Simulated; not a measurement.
Input and command of a calculation (plane waves; scalar-relativistic PAW potentials unless the input names others):

```yaml
crystal:
  lattice:
    - [4.1799014094, 0.0, 0.0]
    - [-2.0899507047, 3.6199008059, 0.0]
    - [0.0, 0.0, 6.647677511]
  atoms:
    - { symbol: Ge, position: [0.6666666667, 0.3333333333, 0.0605901233] }
    - { symbol: Ge, position: [0.3333333333, 0.6666666667, 0.5605901233] }
    - { symbol: Ge, position: [0.6666666667, 0.3333333333, 0.4394098767] }
    - { symbol: Ge, position: [0.3333333333, 0.6666666667, 0.9394098767] }
basis:
  ecutwfc: 420
kpoints:
  mp_grid: { grid: [12, 12, 8] }
hamiltonian:
  xc: pbe
scf:
  occupations: { method: gaussian, width: 0.1 }
  max_iter: 100
output:
  forces: true
  eigenvalues: true
  stres: true
```

```bash
dft run input.yaml --threads 1 --pin off --max-ram 2560MiB --backend cpu --events-out ev --progress --plain --runs-dir out
```

Task: What will the program do with this input?

Result: The program refuses it, because of a misspelt key (the key output.stress typed as stres). With the key spelt rightly it is accepted.

Abridged log:
```
Error: YAML parse error: error: line 23 column 3: unknown field `stres`, expected one of write_density, write_potential, write_potential_components, volumetric_format, write_bands, fatbands, populations, hubbard, elf, band_densities, bader, dos, optics, efg, charged_corrections, wannier, polarization, topological_invariants, transmission, current_voltage, crpa, pair_interaction, rpa_energy, embedding, core_levels, xc_energy_on_converged_density, boltztrap, local_orbitals, orbitals, eigenstates, states_by_energy, atomic_orbital_hamiltonian, active_space, given_orbital_levels, support_matrices,  ...
  --> <input>:23:3
   |
21 |   forces: true
22 |   eigenvalues: true
23 |   stres: true
   |   ^ unknown field `stres`, expected one of write_density, write_potential, write_potential_components, volumetric_format, write_bands, fatbands, populations, hubbard, elf, band_densities, bader, dos, optics, efg, charged_corrections, wannier, polarization, topological_invariants, transmission, current_voltage, crpa, pair_interaction, rpa_energy, embedding, core_levels, xc_energy_on_converged_density, boltztrap, local_orbitals, orbitals, eigenstates, states_by_energy, atomic_orbital_hamiltonian, active_space, given_orbital_levels, support_matrices, forces, stress, cutoff_correction, eigenv ...
```